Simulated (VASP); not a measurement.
# GaP (F-43m) in VASP: notebook

Runs on GaP. Level: PBE. Tasks: single point.

All numbers are computed with VASP 6.6.1; they aren't measurements. Logs are shortened: lines on timing, memory, paths and dates and some standing lists are left out, and cuts for length are marked.

### 1 Starting point

Symmetry: F-43m, No. 216, cubic system. The conventional cell has a = 5.451 Å, b = 5.451 Å, c = 5.451 Å, α = 90.00°, β = 90.00°, γ = 90.00°. Ga (site symmetry -43m) has 4 P at 2.36 Å as nearest neighbours. Around P (site symmetry -43m) lie 4 Ga at 2.36 Å.

### 2 Single point, PBE

Input file INCAR:

```
  PREC = Accurate
  ENCUT = 900
  EDIFF = 1E-7
  ISMEAR = 0
  SIGMA = 0.05
  LREAL = F
  LASPH = T
  NELM = 100
  ALGO = Normal
  ISIF = 2
  LWAVE = F
  LCHARG = F
  GGA = PE
  ADDGRID = F
```

Input file KPOINTS:

```
regular mesh
0
Gamma
  3 3 3
```

Input file POSCAR:

```
GaP
1.0
    0.0000000000      2.7252500000      2.7252500000
    2.7252500000      0.0000000000      2.7252500000
    2.7252500000      2.7252500000      0.0000000000
Ga P
1 1
Direct
    0.0000000000      0.0000000000      0.0000000000
    0.7500000000      0.7500000000      0.7500000000
```

Potentials or basis: VASP PAW PBE potentials, release 64 (Ga_h, P_h).

Command:

```
$ cat potpaw_PBE.64/Ga_h/POTCAR potpaw_PBE.64/P_h/POTCAR > POTCAR
$ mpirun -np 1 vasp_std > vasp.out
```

OUTCAR:

```text
PREC = Accurate
   ENCUT = 900
   EDIFF = 1E-7
   ISMEAR = 0
   LREAL = F
   LASPH = T
   NELM = 100
   ISIF = 2
   GGA = PE

 Found      4 irreducible k-points:

 Following reciprocal coordinates:
            Coordinates               Weight
  0.000000  0.000000  0.000000      1.000000
  0.333333  0.000000  0.000000      8.000000
  0.333333  0.333333  0.000000      6.000000
 -0.333333  0.333333  0.000000     12.000000
   k-points           NKPTS =      4   k-points in BZ     NKDIM =      4   number of bands    NBANDS=     13
   number of dos      NEDOS =    301   number of ions     NIONS =      2
   total plane-waves  NPLWV =  64000
   dimension x,y,z NGX =    40 NGY =   40 NGZ =   40
   dimension x,y,z NGXF=    80 NGYF=   80 NGZF=   80
   ions per type =               1   1
   NGX,Y,Z   is equivalent  to a cutoff of  17.25, 17.25, 17.25 a.u.
   NGXF,Y,Z  is equivalent  to a cutoff of  34.51, 34.51, 34.51 a.u.
 SYSTEM =  unknown system
   PREC   = accura    normal or accurate (medium, high low for compatibility)
   ISTART =      0    job   : 0-new  1-cont  2-samecut
   ICHARG =      2    charge: 1-file 2-atom 10-const
   ISPIN  =      1    spin polarized calculation?
   LNONCOLLINEAR =      F non collinear calculations
   LSORBIT =      F    spin-orbit coupling
   LASPH  =      T    aspherical Exc in radial PAW
   ENCUT  =  900.0 eV  66.15 Ry    8.13 a.u.   9.43  9.43  9.43*2*pi/ulx,y,z
   NELM   =    100;   NELMIN=  2; NELMDL= -5     # of ELM steps
   EDIFF  = 0.1E-06   stopping-criterion for ELM
   LREAL  =      F    real-space projection
   EDIFFG = 0.1E-05   stopping-criterion for IOM
   NSW    =      0    number of steps for IOM
   IBRION =     -1    ionic relax: 0-MD 1-quasi-New 2-CG
   NFREE  =      0    steps in history (QN), initial steepest desc. (CG)
   ISIF   =      2    stress and relaxation
   ISYM   =      2    0-nonsym 1-usesym 2-fastsym
   POTIM  = 0.5000    time-step for ionic-motion
   TEBEG  =    0.0;   TEEND  =   0.0 temperature during run
   PSTRESS=    0.0 pullay stress
   NELECT =      18.0000    total number of electrons
   NUPDOWN=      -1.0000    fix difference up-down
   EMIN   =  10.00;   EMAX   =-10.00  energy-range for DOS
   EFERMI =   0.00;   METHOD = LEGACY
   ISMEAR =     0;   SIGMA  =   0.05  broadening in eV -4-tet -1-fermi 0-gaus
   EFERMI_NEDOS =   21; number of points for ismear=-14 and -15
   IALGO  =     38    algorithm
   IMIX   =      4    mixing-type and parameters
     AMIX     =   0.40;   BMIX     =  1.00
     AMIX_MAG =   1.60;   BMIX_MAG =  1.00
  volume/ion in A,a.u.               =      20.24       136.59
  Fermi-wavevector in a.u.,A,eV,Ry     =   1.249538  2.361284 21.243377  1.561344
  Thomas-Fermi vector in A             =   2.383574
   LORBIT       =      0    0 simple, 1 ext, 2 COOP (PROOUT), +10 PAW based schemes
   GGA     = PE    functional components
   LHFCALC =     F    Hartree Fock is set to
   AEXX    =    0.0000 exact exchange contribution
   IVDW    =     0    specifies the selected vdW correction
   LEPSILON=     F    determine dielectric tensor
   LRPA    =     F    only Hartree local field effects (RPA)
 non-spin polarized calculation
 Gauss-broadening in eV      SIGMA  =   0.05
  energy-cutoff  :      900.00
  volume of cell :       40.48
 maximum number of plane-waves:      2492
 NGX is ok and might be reduce to    40
   NGX = 19   NGY = 19   NGZ = 19

 number of electron      18.0000006 magnetization

 Free energy of the ion-electron system (eV)
  ---------------------------------------------------
  ext. energy  EPLUGINS =         0.00000000
  ---------------------------------------------------
  free energy    TOTEN  =        -8.61553594 eV

  energy without entropy =       -8.61553594  energy(sigma->0) =       -8.61553594

 E-fermi :   5.9660     XC(G=0):  -9.7614

 val. band max:        5.7308357028   @ k =   0.0000   0.0000   0.0000
 cond. band min:       7.4267068204   @ k =   0.3333   0.3333   0.0000
 fundamental gap:      1.6958711175
 Fermi energy:         5.9659874208

 k-point     1 :       0.0000    0.0000    0.0000
  band No.  band energies     occupation
      1      -8.9195      2.00000
      2      -8.9195      2.00000
      3      -8.9195      2.00000
      4      -8.8240      2.00000
      5      -8.8240      2.00000
      6      -6.7870      2.00000
      7       5.7308      2.00000
      8       5.7308      2.00000
      9       5.7308      2.00000
     10       7.5357      0.00000
     11       9.5357      0.00000
     12       9.5357      0.00000
     13       9.5357      0.00000

 k-point     2 :       0.3333    0.0000    0.0000
  band No.  band energies     occupation
      1      -8.9797      2.00000
      2      -8.8995      2.00000
      3      -8.8995      2.00000
      4      -8.8202      2.00000
      5      -8.8202      2.00000
      6      -5.4779      2.00000
      7       0.4809      2.00000
      8       4.8083      2.00000
      9       4.8083      2.00000
     10       7.5830      0.00000
     11      10.4696      0.00000
     12      10.4696      0.00000
     13      13.3184      0.00000

 k-point     3 :       0.3333    0.3333    0.0000
  band No.  band energies     occupation
      1      -9.0098      2.00000
      2      -8.8714      2.00000
      3      -8.8714      2.00000
      4      -8.8495      2.00000
      5      -8.8078      2.00000
      6      -5.0118      2.00000
      7       0.6600      2.00000
      8       3.4748      2.00000
      9       3.4748      2.00000
     10       7.4267      0.00000
     11       8.5924      0.00000
     12      13.8810      0.00000
     13      13.8810      0.00000

 k-point     4 :      -0.3333    0.3333    0.0000
  band No.  band energies     occupation
      1      -9.0089      2.00000
      2      -8.8817      2.00000
      3      -8.8701      2.00000
      4      -8.8345      2.00000
      5      -8.8170      2.00000
      6      -4.0323      2.00000
      7      -0.6703      2.00000
      8       1.6437      2.00000
      9       3.7557      2.00000
     10       8.1810      0.00000
     11      11.6669      0.00000
     12      13.0122      0.00000
     13      13.4062      0.00000

------------------------ aborting loop because EDIFF is reached ----------------------------------------

  FORCE on cell =-STRESS in cart. coord.  units (eV):
  Direction    XX          YY          ZZ          XY          YZ          ZX
  --------------------------------------------------------------------------------------
  -------------------------------------------------------------------------------------
  Total        1.0244917      1.0244917      1.0244917      0.0000000      0.0000000      0.0000000
  in kB       40.5480496     40.5480496     40.5480496      0.0000000      0.0000000      0.0000000
  external PRESSURE =      40.5480496 kB  Pullay stress =       0.0000000 kB

 VOLUME and BASIS-vectors are now :
 -----------------------------------------------------------------------------
  energy-cutoff  :      900.00
  volume of cell :       40.48
      direct lattice vectors                 reciprocal lattice vectors
     0.000000000  2.725250000  2.725250000    -0.183469406  0.183469406  0.183469406
     2.725250000  0.000000000  2.725250000     0.183469406 -0.183469406  0.183469406
     2.725250000  2.725250000  0.000000000     0.183469406  0.183469406 -0.183469406

 POSITION                                       TOTAL-FORCE (eV/Angst)
 -----------------------------------------------------------------------------------
      0.00000      0.00000      0.00000         0.000000      0.000000      0.000000
      4.08788      4.08788      4.08788        -0.000000     -0.000000     -0.000000
 -----------------------------------------------------------------------------------
    total drift:                               -0.000000     -0.000000     -0.000000

  FREE ENERGIE OF THE ION-ELECTRON SYSTEM (eV)
  ---------------------------------------------------
  free  energy   TOTEN  =        -8.6155359396 eV

  energy  without entropy=       -8.6155359396  energy(sigma->0) =       -8.61553594
```

Wall time 6.6 s (1 thread of Intel Xeon Platinum 8488C (Sapphire Rapids), shared host); peak memory 0.22 GiB.

These settings aren't checked as converged: the numbers below hold their error.

What came out:

```
Free energy            : -8.6155 eV
Pressure               : 4.1 GPa
Band gap on the k mesh : 1.70 eV, indirect (least direct gap 1.80 eV)
```

Caveat: the k mesh is coarse (spacing up to 0.67 Å⁻¹), so the values aren't converged; an odd mesh through Γ misses points on the zone boundary, where band edges often lie.

### 3 Single point, PBE

INCAR is that of step 2.

KPOINTS is that of step 2.

Input file POSCAR:

```
GaP
1.0
    0.0000000000      2.7252500000      2.7252500000
    2.7252500000      0.0000000000      2.7252500000
    2.7252500000      2.7252500000      0.0000000000
Ga P
1 1
Direct
    0.0157400000      0.0045280000      0.0066030000
    0.7279940000      0.7735060000      0.7539700000
```

Potentials or basis: VASP PAW PBE potentials, release 64 (Ga_h, P_h).

Command:

```
$ cat potpaw_PBE.64/Ga_h/POTCAR potpaw_PBE.64/P_h/POTCAR > POTCAR
$ mpirun -np 1 vasp_std > vasp.out
```

It took 13 s on 1 thread of Intel Xeon Platinum 8488C (Sapphire Rapids), shared host; peak memory 0.24 GiB.

These settings aren't checked as converged: the numbers below hold their error.

Results:

```
Free energy            : -8.5200 eV
Pressure               : 4.7 GPa
Largest force          : 1.555 eV/Å
Band gap on the k mesh : 1.31 eV, indirect (least direct gap 1.50 eV)
```

Caveat: the k mesh is coarse (spacing up to 0.67 Å⁻¹), so the values aren't converged; an odd mesh through Γ misses points on the zone boundary, where band edges often lie.

### 4 Single point, PBE

Changes to INCAR since step 3:

```diff
@@ -1,3 +1,3 @@
   PREC = Accurate
-  ENCUT = 900
+  ENCUT = 1100
   EDIFF = 1E-7
```

KPOINTS is that of step 3.

Input file POSCAR:

```
GaP
1.0
    0.0000000000      2.7252500000      2.7252500000
    2.7252500000      0.0000000000      2.7252500000
    2.7252500000      2.7252500000      0.0000000000
Ga P
1 1
Direct
    0.0000000000      0.0000000000      0.0000000000
    0.7500000000      0.7500000000      0.7500000000
```

Potentials or basis: VASP PAW PBE potentials, release 64 (Ga_h, P_h).

Command:

```
$ cat potpaw_PBE.64/Ga_h/POTCAR potpaw_PBE.64/P_h/POTCAR > POTCAR
$ mpirun -np 1 vasp_std > vasp.out
```

OUTCAR:

```text
PREC = Accurate
   ENCUT = 1100
   EDIFF = 1E-7
   ISMEAR = 0
   LREAL = F
   LASPH = T
   NELM = 100
   ISIF = 2
   GGA = PE

 Found      4 irreducible k-points:

 Following reciprocal coordinates:
            Coordinates               Weight
  0.000000  0.000000  0.000000      1.000000
  0.333333  0.000000  0.000000      8.000000
  0.333333  0.333333  0.000000      6.000000
 -0.333333  0.333333  0.000000     12.000000
   k-points           NKPTS =      4   k-points in BZ     NKDIM =      4   number of bands    NBANDS=     13
   number of dos      NEDOS =    301   number of ions     NIONS =      2
   total plane-waves  NPLWV =  74088
   dimension x,y,z NGX =    42 NGY =   42 NGZ =   42
   dimension x,y,z NGXF=    84 NGYF=   84 NGZF=   84
   ions per type =               1   1
   NGX,Y,Z   is equivalent  to a cutoff of  18.12, 18.12, 18.12 a.u.
   NGXF,Y,Z  is equivalent  to a cutoff of  36.23, 36.23, 36.23 a.u.
 SYSTEM =  unknown system
   PREC   = accura    normal or accurate (medium, high low for compatibility)
   ISTART =      0    job   : 0-new  1-cont  2-samecut
   ICHARG =      2    charge: 1-file 2-atom 10-const
   ISPIN  =      1    spin polarized calculation?
   LNONCOLLINEAR =      F non collinear calculations
   LSORBIT =      F    spin-orbit coupling
   LASPH  =      T    aspherical Exc in radial PAW
   ENCUT  = 1100.0 eV  80.85 Ry    8.99 a.u.  10.42 10.42 10.42*2*pi/ulx,y,z
   NELM   =    100;   NELMIN=  2; NELMDL= -5     # of ELM steps
   EDIFF  = 0.1E-06   stopping-criterion for ELM
   LREAL  =      F    real-space projection
   EDIFFG = 0.1E-05   stopping-criterion for IOM
   NSW    =      0    number of steps for IOM
   IBRION =     -1    ionic relax: 0-MD 1-quasi-New 2-CG
   NFREE  =      0    steps in history (QN), initial steepest desc. (CG)
   ISIF   =      2    stress and relaxation
   ISYM   =      2    0-nonsym 1-usesym 2-fastsym
   POTIM  = 0.5000    time-step for ionic-motion
   TEBEG  =    0.0;   TEEND  =   0.0 temperature during run
   PSTRESS=    0.0 pullay stress
   NELECT =      18.0000    total number of electrons
   NUPDOWN=      -1.0000    fix difference up-down
   EMIN   =  10.00;   EMAX   =-10.00  energy-range for DOS
   EFERMI =   0.00;   METHOD = LEGACY
   ISMEAR =     0;   SIGMA  =   0.05  broadening in eV -4-tet -1-fermi 0-gaus
   EFERMI_NEDOS =   21; number of points for ismear=-14 and -15
   IALGO  =     38    algorithm
   IMIX   =      4    mixing-type and parameters
     AMIX     =   0.40;   BMIX     =  1.00
     AMIX_MAG =   1.60;   BMIX_MAG =  1.00
  volume/ion in A,a.u.               =      20.24       136.59
  Fermi-wavevector in a.u.,A,eV,Ry     =   1.249538  2.361284 21.243377  1.561344
  Thomas-Fermi vector in A             =   2.383574
   LORBIT       =      0    0 simple, 1 ext, 2 COOP (PROOUT), +10 PAW based schemes
   GGA     = PE    functional components
   LHFCALC =     F    Hartree Fock is set to
   AEXX    =    0.0000 exact exchange contribution
   IVDW    =     0    specifies the selected vdW correction
   LEPSILON=     F    determine dielectric tensor
   LRPA    =     F    only Hartree local field effects (RPA)
 non-spin polarized calculation
 Gauss-broadening in eV      SIGMA  =   0.05
  energy-cutoff  :     1100.00
  volume of cell :       40.48
 maximum number of plane-waves:      3383
 NGX is ok and might be reduce to    42
   NGX = 21   NGY = 21   NGZ = 21

 number of electron      18.0000004 magnetization

 Free energy of the ion-electron system (eV)
  ---------------------------------------------------
  ext. energy  EPLUGINS =         0.00000000
  ---------------------------------------------------
  free energy    TOTEN  =        -8.61591429 eV

  energy without entropy =       -8.61591429  energy(sigma->0) =       -8.61591429

 E-fermi :   5.9656     XC(G=0):  -9.7614

 val. band max:        5.7306535646   @ k =   0.0000   0.0000   0.0000
 cond. band min:       7.4266106190   @ k =   0.3333   0.3333   0.0000
 fundamental gap:      1.6959570545
 Fermi energy:         5.9656434370

 k-point     1 :       0.0000    0.0000    0.0000
  band No.  band energies     occupation
      1      -8.9202      2.00000
      2      -8.9202      2.00000
      3      -8.9202      2.00000
      4      -8.8247      2.00000
      5      -8.8247      2.00000
      6      -6.7870      2.00000
      7       5.7307      2.00000
      8       5.7307      2.00000
      9       5.7307      2.00000
     10       7.5357      0.00000
     11       9.5355      0.00000
     12       9.5355      0.00000
     13       9.5355      0.00000
[... 34 lines left out ...]
  band No.  band energies     occupation
      1      -9.0095      2.00000
      2      -8.8824      2.00000
      3      -8.8708      2.00000
      4      -8.8352      2.00000
      5      -8.8177      2.00000
      6      -4.0324      2.00000
      7      -0.6704      2.00000
      8       1.6436      2.00000
      9       3.7555      2.00000
     10       8.1809      0.00000
     11      11.6668      0.00000
     12      13.0120      0.00000
     13      13.4060      0.00000

------------------------ aborting loop because EDIFF is reached ----------------------------------------

  FORCE on cell =-STRESS in cart. coord.  units (eV):
  Direction    XX          YY          ZZ          XY          YZ          ZX
  --------------------------------------------------------------------------------------
  -------------------------------------------------------------------------------------
  Total        1.0386366      1.0386366      1.0386366     -0.0000000     -0.0000000     -0.0000000
  in kB       41.1078867     41.1078867     41.1078867     -0.0000000     -0.0000000     -0.0000000
  external PRESSURE =      41.1078867 kB  Pullay stress =       0.0000000 kB

 VOLUME and BASIS-vectors are now :
 -----------------------------------------------------------------------------
  energy-cutoff  :     1100.00
  volume of cell :       40.48
      direct lattice vectors                 reciprocal lattice vectors
     0.000000000  2.725250000  2.725250000    -0.183469406  0.183469406  0.183469406
     2.725250000  0.000000000  2.725250000     0.183469406 -0.183469406  0.183469406
     2.725250000  2.725250000  0.000000000     0.183469406  0.183469406 -0.183469406

 POSITION                                       TOTAL-FORCE (eV/Angst)
 -----------------------------------------------------------------------------------
      0.00000      0.00000      0.00000        -0.000000     -0.000000     -0.000000
      4.08788      4.08788      4.08788         0.000000      0.000000      0.000000
 -----------------------------------------------------------------------------------
    total drift:                               -0.000000     -0.000000     -0.000000

  FREE ENERGIE OF THE ION-ELECTRON SYSTEM (eV)
  ---------------------------------------------------
  free  energy   TOTEN  =        -8.6159142937 eV

  energy  without entropy=       -8.6159142937  energy(sigma->0) =       -8.61591429
```

Wall time 8.5 s (1 thread of Intel Xeon Platinum 8488C (Sapphire Rapids), shared host); peak memory 0.24 GiB.

The run converged, but some of its settings lie outside the range that counts as converged, so its numbers aren't taken as properties of the crystal.

Results:

* Free energy: -8.6159 eV
* Pressure: 4.1 GPa
* Band gap on the k mesh: 1.70 eV, indirect (least direct gap 1.81 eV)

Caveat: the k mesh is coarse (spacing up to 0.67 Å⁻¹), so the values aren't converged; an odd mesh through Γ misses points on the zone boundary, where band edges often lie.

### 5 The reference run

An earlier run on the cell as given: functional PBE; potentials or basis VASP PAW PBE potentials, release 64 (Ga_d, P); cutoff 520 eV; k mesh 8 × 8 × 8; occupations fermi-dirac, width 0.05 eV; no spin polarisation.

* Pressure: 2.5 GPa
* Band gap on the k mesh: 1.64 eV, indirect (least direct gap 1.83 eV)
